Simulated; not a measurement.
# GdP2Ru2 (I4/mmm): reference runs

Aim: a first look at GdP2Ru2 with PBE, on the cell as given and on a disturbed one.

Everything below comes from runs of the program. Logs are shortened: lines on timing, memory, paths and dates and some standing lists are left out, and cuts for length are marked.

### Step 1. The crystal as given

The structure is tetragonal, space group I4/mmm (No. 139). Conventional cell: a = 4.040 Å, b = 4.040 Å, c = 9.659 Å, α = 90.00°, β = 90.00°, γ = 90.00°. Gd (site symmetry 4/mmm) is surrounded by 8 P at 3.11 Å and 8 Ru at 3.15 Å. Around Ru (site symmetry -4m2) lie 4 P at 2.34 Å. Around P (site symmetry 4mm) lie 4 Ru at 2.34 Å and 1 P at 2.46 Å.

The cell comes from a database or a generator and needn't be the stable form of this composition.

### Step 2. Single point, PBE, collinear spin, ferromagnetic start

The input, input.yaml:

```yaml
crystal:
  lattice:
    - [-2.0202268872, 2.0202268872, 4.8294742622]
    - [2.0202268872, -2.0202268872, 4.8294742622]
    - [2.0202268872, 2.0202268872, -4.8294742622]
  atoms:
    - { symbol: Gd, position: [0.0, 0.0, 0.0], spin: 7.0 }
    - { symbol: Ru, position: [0.75, 0.25, 0.5], spin: 1.0 }
    - { symbol: Ru, position: [0.25, 0.75, 0.5], spin: 1.0 }
    - { symbol: P, position: [0.62757391, 0.62757391, 0.0] }
    - { symbol: P, position: [0.37242609, 0.37242609, 0.0] }
hamiltonian:
  xc: pbe
  pseudopotentials: { kind: paw }
magnetization:
  spin_polarized: true
kpoints:
  mp_grid: { grid: [9, 9, 9] }
scf:
  occupations: { method: fermi_dirac, width: 0.05 }
output:
  forces: true
  stress: true
  eigenvalues: true
```

Potentials or basis: built-in PAW.

On the command line:

```
dft run input.yaml --threads 2 --pin off --max-ram 5120MiB --backend cpu --events-out ev --progress --plain --runs-dir out
```

Standard output:

```text
Warning: RAYON_NUM_THREADS=2 ignored (pool sized by the plan → 2); use --threads N
Engine: dft, aarch64-unknown-linux-gnu
Pseudopotentials: kind: paw
Pseudopotential: Gd, paw, valence charge 18, recommended cutoff 420 eV (normal), Gd.paw
Pseudopotential: Ru, paw, valence charge 16, recommended cutoff 420 eV (normal), Ru.paw
Pseudopotential: P, paw, valence charge 5, recommended cutoff 420 eV (normal), P.paw
Functional definition: PBE
  parameter kappa = 0.804
  parameter beta = 0.06672455060314922
  exchange = pbe_x(kappa = kappa, mu = beta*pi^2/3)
  correlation = pbe_c(beta = beta)
Crystal: 5 atoms, lattice volume = 78.842 Å³
Basis set: ecut = 420 eV, 1573 PW (Γ), exchange–correlation on 80×80×80 points (8 copies of the dense FFT grid, shifted against one another)
Bands: 42, of which v1, the nominal top of the filled ones, is band 30 counted from 1 (29 counted from 0)
Symmetry: 16 space group operations
Space group: I4/mmm (ITA 139), of the structure as read, at distance tolerance 4.3e-5 Å
Magnetic group: BNS 139.531 (UNI 1191), of the structure as read, at distance tolerance 4.3e-5 Å
k-points: 75 of 729
Non-local potential: Gd, projectors of the file, l = 0: 3, l = 1: 2, l = 2: 2, l = 3: 3
Non-local potential: Ru, projectors of the file, l = 0: 3, l = 1: 2, l = 2: 2, l = 3: 1
Non-local potential: P, projectors of the file, l = 0: 2, l = 1: 2, l = 2: 2
PAW form: soft (Blöchl's): semilocal exchange-correlation on the pseudo side does not see the compensation charge
PAW one-centre angular grid: Gd, 590 points (default); XC on 64 Gauss nodes
PAW one-centre angular grid: Ru, 590 points (default); XC on 64 Gauss nodes
PAW one-centre angular grid: P, 110 points (default); XC on 64 Gauss nodes
Initial density: superposition of atomic densities (chi_scale 0.1, normalization cell, long waves kept (reshape's long-wave potential 0.00 eV rms))
Starting moments: Σ|m| = 9 μB on 3 of 5 sites
Initial wavefunctions: pseudopotential atomic-orbital guess
Functional: x = pbe(κ = 0.804, μ = 0.2195149727645171), c = pbe(β = 0.06672455060314922)
SCF iter   1: F=—  HF=-22612.548469 eV  |F-HF|=—  |Δ(HF+E_count)|=         —  Δρ=9.48e-2 (↑9.48e-2 ↓4.88e-2)  dr2=2.57e1  dr2_m=5.80e-1  M=6.973 μB ∫|m|=7.124 μB  β_m=0.30  ethr=3.10e-3  ⟨swp⟩=6.7  Hψ=24610  notcnv=0
Mixer restart at iter 1: flushing history
preconditioner: auto → Kerker (q_TF=auto, 2.607 Å⁻¹)  [metal: Δε(μ)=0.001 eV  Ē_g=9.488 eV  σ=0.050 eV  W_gap=0.00  n_scr=32 (ndim 8)  ℏωp=27.1 eV  f_vac=0.000  D(μ)=3.96/eV (n_scr^D=32)]
spin=Collinear: Kerker preconditioning applied to the charge; magnetization (m = ρ↑ − ρ↓) channel mixes plain (no charge-response kernel on spin).
SCF iter   2: F=—  HF=-22607.584939 eV  |F-HF|=—  |Δ(HF+E_count)|=    4.96e0  Δρ=5.52e-2 (↑5.52e-2 ↓2.50e-2)  dr2=7.57e0  dr2_m=3.14e-1  M=6.893 μB ∫|m|=7.031 μB  β_m=0.46  ethr=3.10e-3  ⟨swp⟩=3.0  Hψ=13926  notcnv=0  defer=314
SCF iter   3: F=—  HF=-22605.572825 eV  |F-HF|=—  |Δ(HF+E_count)|=    2.01e0  Δρ=1.53e-2 (↑1.11e-2 ↓1.53e-2)  dr2=2.27e-1  dr2_m=5.54e-2  M=6.825 μB ∫|m|=6.935 μB  β_m=0.56  ethr=3.10e-3  ⟨swp⟩=3.1  Hψ=13803  notcnv=0  defer=308
SCF iter   4: F=—  HF=-22605.862422 eV  |F-HF|=—  |Δ(HF+E_count)|=   2.90e-1  Δρ=1.10e-2 (↑4.66e-3 ↓1.10e-2)  dr2=9.98e-2  dr2_m=2.29e-2  M=6.856 μB ∫|m|=6.949 μB  β_m=0.78  ethr=3.79e-4  ⟨swp⟩=3.3  Hψ=13106  notcnv=0  defer=298
SCF iter   5: F=—  HF=-22606.134811 eV  |F-HF|=—  |Δ(HF+E_count)|=   2.72e-1  Δρ=5.61e-3 (↑1.95e-3 ↓5.61e-3)  dr2=3.66e-2  dr2_m=8.29e-3  M=6.925 μB ∫|m|=6.997 μB  β_m=0.89  ethr=1.66e-4  ⟨swp⟩=3.0  Hψ=13307  notcnv=0  defer=296
SCF iter   6: F=—  HF=-22606.148457 eV  |F-HF|=—  |Δ(HF+E_count)|=   1.36e-2  Δρ=1.41e-3 (↑1.03e-3 ↓1.41e-3)  dr2=1.79e-3  dr2_m=2.38e-4  M=6.994 μB ∫|m|=7.064 μB  β_m=0.88  ethr=6.09e-5  ⟨swp⟩=3.1  Hψ=12974  notcnv=0  defer=289
SCF iter   7: F=—  HF=-22606.152105 eV  |F-HF|=—  |Δ(HF+E_count)|=   3.65e-3  Δρ=3.33e-4 (↑2.82e-4 ↓3.33e-4)  dr2=3.39e-4  dr2_m=1.08e-5  M=6.982 μB ∫|m|=7.053 μB  β_m=0.94  ethr=2.98e-6  ⟨swp⟩=2.1  Hψ=11963  notcnv=0  defer=279
SCF iter   8: F=—  HF=-22606.152375 eV  |F-HF|=—  |Δ(HF+E_count)|=   2.71e-4  Δρ=6.92e-5 (↑6.92e-5 ↓6.49e-5)  dr2=1.42e-5  dr2_m=6.13e-7  M=6.978 μB ∫|m|=7.049 μB  β_m=0.97  ethr=5.66e-7  ⟨swp⟩=2.0  Hψ=10081  notcnv=0  defer=279
SCF iter   9: F=—  HF=-22606.152375 eV  |F-HF|=—  |Δ(HF+E_count)|=   5.41e-7  Δρ=1.37e-5 (↑1.37e-5 ↓1.32e-5)  dr2=6.67e-7  dr2_m=2.44e-9  M=6.978 μB ∫|m|=7.049 μB  β_m=0.99  ethr=2.37e-8  ⟨swp⟩=2.0  Hψ=9413  notcnv=0  defer=279
SCF iter  10: F=—  HF=-22606.152375 eV  |F-HF|=—  |Δ(HF+E_count)|=   8.87e-8  Δρ=4.84e-6 (↑4.40e-6 ↓4.84e-6)  dr2=9.77e-8  dr2_m=1.14e-10  M=6.978 μB ∫|m|=7.049 μB  β_m=0.99  ethr=1.11e-9  ⟨swp⟩=2.0  Hψ=9996  notcnv=0  defer=279
SCF iter  11: F=-22606.152374 eV  HF=-22606.152375 eV  |F-HF|=8.94e-8  |Δ(HF+E_count)|=   7.01e-9  Δρ=7.49e-6 (↑2.27e-6 ↓7.49e-6)  dr2=9.55e-8  dr2_m=8.55e-9  M=6.978 μB ∫|m|=7.049 μB  ethr=1.63e-10  ⟨swp⟩=10.1  Hψ=26616  notcnv=0
SCF 1 converged in 11 iterations: F = -22606.152374 eV  dr2 = 9.55e-8
SCF converged after 11 iterations
Magnetization: 6.9779 μB (33.4889 up, 26.5111 down)
Absolute magnetization: 7.0507 μB (∫|ρ↑−ρ↓|, with the PAW one-centre terms)
Spin contamination: 0.0795 ħ² per cell (⟨S²⟩ above its minimum at these occupations)
Per-site moments (μB) at R_I (Å): [(6.917245888485397, 1.2834666687445118), (0.005280731195655285, 0.9656060411361799), (0.005280731195655308, 0.9656060411361799), (-0.009801727495600791, 0.9656060411361799), (-0.009801727495600524, 0.9656060411361799)]
Free energy (F): -22606.152374 eV
Harris-Foulkes:  -22606.152375 eV  (|F-HF|=8.94e-8)
Internal energy: -22606.133985 eV  (E = F + TS)
E sigma→0 (E₀):  -22606.143180 eV
Entropy (-TS):   -0.018389 eV (-3.678 meV/atom)
Fermi energy:    17.770033 eV
--- Per-component energies (eV) ---
  E_band       = -121.918444
  E_kinetic    = 1588.747481
  E_local      = -5429.078607  (includes V_loc(G=0)·N_el)
  E_nonlocal   = 1044.276807
  E_hartree    = 2050.815638
  E_xc         = -744.083363
  E_vxc        = -862.125522  (∫ρ·V_xc dr)
  E_paw        = -14511.823416  (= ΣΔE_a)
  E_vpaw       = -565.371314  (= ΣTr[D̂ρ^β])
  E_aug_tail   = -0.000360  (compensation charges beyond the density's cutoff)
  E_ewald      = -6604.988165
  E_smearing   = -0.018389  (= −TS)
  E_closure    = 0.000000  (closes the sum)
  Σ components = -22606.152374   (vs F -22606.152374, Δ=0.00e0)
--- Forces (eV/Å), atoms counted from 1 ---
  atom   1  Gd     0.00000000    -0.00000000     0.00000000
  atom   2  Ru     0.00000000    -0.00000000     0.00000000
  atom   3  Ru    -0.00000000     0.00000000    -0.00000000
  atom   4  P     -0.00000000    -0.00000000    -0.23926419
  atom   5  P      0.00000000    -0.00000000     0.23926419
  max |Σ_I F_I| component: 4.17e-17 eV/Å
--- Stress (GPa, compression-positive) ---
        2.902811       0.000000       0.000000
        0.000000       2.902811      -0.000000
        0.000000      -0.000000       2.803032
  P = ⅓ Tr σ = 2.8696 GPa (28.696 kbar)
--- Band table (eV; the first three rows and the last of 150) ---
  k-point 0 ↑: bands = ["-55.0425", "-54.9849", "-27.1549", "-25.3003", "-25.3003", "-25.0142", "-25.0064", "-25.0064", "-24.9379", "-4.6472", "-4.6144", "-4.6144", "4.1815", "6.7892", "10.1169", "11.9890", "11.9890", "12.9362", "13.3655", "13.3966", "13.3966", "13.4117", "13.4244", "13.5417", "13.5417", "13.7765", "14.1467", "14.1467", "15.8818", "16.3105", "16.6392", "16.6392", "16.7135", "17.2224", "18.7896", "19.4872", "19.4872", "20.2711", "20.3436", "21.0069", "23.4237", "23.4237"]
  k-point 1 ↑: bands = ["-55.0392", "-54.9883", "-27.1540", "-25.3059", "-25.2629", "-25.0467", "-25.0095", "-25.0027", "-24.9422", "-4.6445", "-4.6373", "-4.6286", "4.3632", "6.8383", "10.3278", "11.6424", "12.1212", "13.1274", "13.2773", "13.3078", "13.3968", "13.4016", "13.4383", "13.5190", "13.5479", "13.5620", "13.8279", "14.6680", "15.8850", "15.9974", "16.4838", "16.5397", "16.6478", "17.0583", "18.4162", "18.8179", "19.9895", "20.5998", "20.7670", "22.2711", "22.2761", "23.1911"]
  k-point 2 ↑: bands = ["-55.0306", "-54.9968", "-27.1517", "-25.3199", "-25.1672", "-25.1478", "-24.9975", "-24.9933", "-24.9530", "-4.6864", "-4.6642", "-4.6380", "4.7750", "6.9586", "10.6040", "11.4266", "12.4596", "12.6926", "13.0514", "13.3353", "13.3995", "13.4138", "13.4464", "13.4613", "13.4833", "13.6329", "13.7842", "15.0944", "15.5301", "15.7178", "16.1264", "16.1917", "16.2790", "16.9078", "17.9666", "18.9924", "20.7994", "21.0758", "21.2440", "21.5280", "22.2027", "22.7920"]
  k-point 74 ↓: bands = ["-55.0357", "-54.9816", "-25.2873", "-25.2860", "-25.0248", "-25.0106", "-25.0096", "-24.9356", "-24.0966", "-2.5374", "-2.4376", "-2.4037", "5.0148", "5.9511", "10.5762", "12.1424", "12.1691", "13.1014", "13.2612", "13.4061", "13.4856", "14.8824", "16.5013", "16.9097", "17.2112", "17.8924", "18.4153", "18.4692", "18.5716", "18.6293", "18.6631", "18.6878", "18.8457", "18.8963", "19.8386", "20.1170", "20.5517", "20.6870", "21.4651", "21.5252", "21.7493", "22.2735"]
```

Wall time 46 s (2 threads of Arm Neoverse N1, shared host); peak memory 0.69 GiB.

What came out:

```
Free energy            : -22606.1524 eV
Pressure               : 2.9 GPa
Largest force          : 0.239 eV/Å
Band gap on the k mesh : none (metal or under the smearing width)
Net moment             : 6.98 μB per cell
Absolute moment        : 7.05 μB per cell
Site moments           : Gd +6.92; Ru +0.01; P -0.01 μB
```

Forces in eV/Å, atoms in the order of the input:
```
Gd   0.000  0.000  0.000
Ru   0.000  0.000  0.000
Ru   0.000  0.000  0.000
P    0.000  0.000 -0.239
P    0.000  0.000  0.239
```

Caveat: spin-orbit coupling is left out, which moves the levels of the heavy elements; a cell with one magnetic atom can't hold antiferromagnetic order, which such compounds often take; without U or exact exchange the f levels are misplaced, which can shift volumes.

(Part 1 of 2 ends here.)
